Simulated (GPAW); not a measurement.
MgSe:

```
CELL_PARAMETERS angstrom
4.22147 0.00000 0.00000
-2.11073 3.65590 0.00000
0.00000 0.00000 6.81672
ATOMIC_POSITIONS crystal
Se 0.33333 0.66667 0.37669
Se 0.66667 0.33333 0.87669
Mg 0.33333 0.66667 0.99831
Mg 0.66667 0.33333 0.49831
```

The cell comes from a database or a generator and needn't be the stable form of this composition.

Base run:

```yaml
Program: GPAW 26.7.0
Functional: LDA
Potentials_or_basis: the program's PAW data sets (release 1.2.1) made for this functional
Cutoff: 800 eV
Basis: pw
k_mesh: 6 × 6 × 3
Occupations: fermi-dirac, width 0.05 eV
Spin: no spin polarisation
```

Its results: band gap on the k mesh 2.40 eV, direct; pressure -1.8 GPa; largest force 0.008 eV/Å.

Question: The run is repeated on the same cell with these changes: functional from LDA to PBEsol; potentials or basis from the program's PAW data sets (release 1.2.1) made for this functional to PAW data sets generated in the run's folder for this functional. What comes out?

Answer: Band gap on the k mesh 2.53 eV, direct; pressure -0.2 GPa; largest force 0.012 eV/Å.

Wall time of the runs with 4 atoms in the input: PBEsol band structure, 4.8 min; LDA band structure, 5.9 min. They ran on one thread of Intel Xeon at 2.7 GHz. The times give a sense of scale, and aren't a controlled comparison. The hosts were shared with other jobs.
